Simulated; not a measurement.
## LaIO: settings compared

The command:

```bash
dft run input.yaml --threads 1 --pin off --max-ram 2560MiB --backend cpu --events-out ev --progress --plain --runs-dir out
```

Input:

```yaml
crystal:
  lattice:
    - [4.18576205, 0.0, 0.0]
    - [0.0, 4.18576205, 0.0]
    - [0.0, 0.0, 9.21796923]
  atoms:
    - { symbol: La, position: [0.0, 0.5, 0.135] }
    - { symbol: La, position: [0.5, 0.0, 0.865] }
    - { symbol: O, position: [0.0, 0.0, 0.0] }
    - { symbol: O, position: [0.5, 0.5, 0.0] }
    - { symbol: I, position: [0.0, 0.5, 0.66] }
    - { symbol: I, position: [0.5, 0.0, 0.34] }
  symmetry: { tolerance: 0.0003 }
kpoints:
  mp_grid: { grid: [4, 4, 2], shift: [0, 0, 0] }
magnetization:
  spin_polarized: false
scf:
  occupations: { method: fermi_dirac }
hamiltonian:
  pseudopotentials: { kind: paw }
  xc: r2scan
basis:
  ecutwfc: 500
output:
  forces: true
  stress: true
  eigenvalues: true
```

Origin of the cell: a database entry, scaled a little.

The smearing width isn't typed, so it takes its default of 0.1 eV.

Output of this run (shortened):

```
SCF iter   1: F=—  HF=-28735.624048 eV  Δρ=9.02e-3  dr2=1.96e-1  dr2_τ=1.33e-1
SCF iter   2: F=—  HF=-28735.714163 eV  Δρ=4.49e-3  dr2=1.89e-2  dr2_τ=6.27e-3
SCF iter   3: F=—  HF=-28735.711789 eV  Δρ=1.63e-3  dr2=4.41e-3  dr2_τ=3.14e-4
SCF iter   4: F=—  HF=-28735.711690 eV  Δρ=5.29e-4  dr2=2.65e-4  dr2_τ=3.32e-5
SCF iter   5: F=—  HF=-28735.711779 eV  Δρ=1.32e-4  dr2=3.52e-5  dr2_τ=1.70e-6
SCF iter   6: F=—  HF=-28735.711875 eV  Δρ=2.67e-5  dr2=1.21e-6  dr2_τ=5.71e-8
SCF iter   7: F=—  HF=-28735.711875 eV  Δρ=9.98e-6  dr2=2.05e-7  dr2_τ=1.05e-8
SCF iter   8: F=-28735.711875 eV  HF=-28735.711875 eV  Δρ=2.08e-6  dr2=8.17e-9  dr2_τ=1.32e-10
SCF 1 converged in 8 iterations: F = -28735.711875 eV  dr2 = 8.17e-9
SCF converged after 8 iterations
Free energy (F): -28735.711875 eV
Harris-Foulkes:  -28735.711875 eV  (|F-HF|=3.09e-9)
Internal energy: -28735.711875 eV  (E = F + TS)
E sigma→0 (E₀):  -28735.711875 eV
Entropy (-TS):   -0.000000 eV (-0.000 meV/atom)
Fermi energy:    9.019794 eV
--- Per-component energies (eV) ---
  E_band       = -858.383519
  E_kinetic    = 1110.860882
  E_local      = -5433.748635  (includes V_loc(G=0)·N_el)
  E_nonlocal   = 103.290214
  E_hartree    = 2592.837262
  E_xc         = -654.596364
  E_vxc        = -813.336167  (∫ρ·V_xc dr)
  E_paw        = -20874.164090  (= ΣΔE_a)
  E_vpaw       = -1057.279118  (= ΣTr[D̂ρ^β])
  E_aug_tail   = 0.001956  (compensation charges beyond the density's cutoff)
  E_vtau       = 46.149528  (kinetic-family band-sum trace: ∫τ·v_τ [+ j·A + Jᵃ·Aᵃ] dr)
  E_ewald      = -5580.412350
  E_core_change = 0.219249  (= ΣΔE_core)
  E_smearing   = -0.000000  (= −TS)
  Σ components = -28735.711875   (vs F -28735.711875, Δ=0.00e0)
--- Forces (eV/Å), atoms counted from 1 ---
  atom   1  La     0.000000     0.000000    -0.940609
  atom   2  La     0.000000     0.000000     0.940609
  atom   3  O      0.000000     0.000000    -0.000000
  atom   4  O     -0.000000     0.000000    -0.000000
  atom   5  I      0.000000     0.000000     0.187198
  atom   6  I      0.000000     0.000000    -0.187198
  max |Σ_I F_I| component: 1.39e-16 eV/Å
--- Stress (GPa, compression-positive) ---
       -2.096267       0.000000       0.000000
        0.000000      -2.096267       0.000000
        0.000000       0.000000      -2.325054
  P = ⅓ Tr σ = -2.1725 GPa (-21.725 kbar)
```

The same input was run again with these changes:

1. `kpoints.mp_grid.grid` [4, 4, 2] → [1, 1, 1]
2. `scf.algorithm` default → direct_min
3. `scf.algorithm` default → density_mixing
4. `scf.n_extra_bands` default → 8; `accuracy` default → medium

```json
{"run": "base", "end": "converged", "SCF iterations": "8", "P (GPa)": "-2.17", "max force component (eV/Å)": "0.941", "moment (μB)": "–", "ΔE(σ→0) (meV/atom)": "0"}
{"run": "1", "end": "converged", "SCF iterations": "9", "P (GPa)": "2.63", "max force component (eV/Å)": "1.727", "moment (μB)": "–", "ΔE(σ→0) (meV/atom)": "595.18"}
{"run": "2", "end": "converged", "SCF iterations": "8", "P (GPa)": "-2.17", "max force component (eV/Å)": "0.941", "moment (μB)": "–", "ΔE(σ→0) (meV/atom)": "0.00"}
{"run": "3", "end": "converged", "SCF iterations": "8", "P (GPa)": "-2.17", "max force component (eV/Å)": "0.941", "moment (μB)": "–", "ΔE(σ→0) (meV/atom)": "0.00"}
{"run": "4", "end": "converged", "SCF iterations": "8", "P (GPa)": "-2.17", "max force component (eV/Å)": "0.941", "moment (μB)": "–", "ΔE(σ→0) (meV/atom)": "0.00"}
```

Energies are compared only where functional, datasets, charge and starting cell are the same.

Not properties of the system: run 1 (too coarse or loose: `kpoints.mp_grid.grid` = [1, 1, 1]).

Caveats of the base run: no spin-orbit coupling, though heavy elements are present.

The base run took 7.7 s on 1 thread of AMD EPYC 9R14 (Zen 4) (shared host), peak memory 0.81 GiB, from the program's own first density.
